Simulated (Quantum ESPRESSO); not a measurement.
The system is InP.

```
In P
1.0
     0.00000    2.76883    2.76883
     2.76883    0.00000    2.76883
     2.76883    2.76883    0.00000
In P
1 1
Direct
  0.00000 0.00000 0.00000
  0.50000 0.50000 0.50000
```

Measurements of this composition are mostly on another form, of space group No. 216.

| Quantity | Value |
| --- | --- |
| Program | Quantum ESPRESSO 7.5 |
| Task | single point |
| Functional | PBE |
| Potentials or basis | SSSP 1.3 efficiency PBE |
| Cutoff | 748 eV |
| Density cutoff | 5987 eV |
| k mesh | 8 × 8 × 8 |
| Occupations | fermi-dirac, width 0.05 eV |
| Spin | no spin polarisation |

On this cell: pressure 0.0 GPa; largest force zero by symmetry; band gap on the k mesh none (metal or under the smearing width).

The same run follows on a disturbed copy (atoms moved at random, drawn with an rms of 0.05 Å):

```
In P
1.0
     0.00000    2.76883    2.76883
     2.76883    0.00000    2.76883
     2.76883    2.76883    0.00000
In P
1 1
Direct
  0.98367 0.00357 0.00587
  0.51503 0.50159 0.48772
```

**Question.** What does the disturbed cell give?

**Answer.** The energy (extrapolated to zero smearing) moves by +5.1 meV/atom; pressure 0.3 GPa; largest force 0.202 eV/Å; band gap on the k mesh none (metal or under the smearing width).

Forces in eV/Å, atoms in the order of the input:
```
In  -0.104  0.067  0.160
P    0.104 -0.067 -0.160
```

Stress tensor (GPa, compression positive):
```
 0.23  0.02  0.04
 0.02  0.00 -0.03
 0.04 -0.03  0.71
```

Of two timed runs behind this (PBE single point; inputs of 2 atoms), the shorter took 33 s of wall time and the longer 2.7 min, on one thread of Intel Xeon Platinum 8259CL (Skylake/Cascade Lake). Launch command of the longer: `OMP_NUM_THREADS=1 pw.x -in pw.in > pw.out`. The hosts were shared with other jobs.
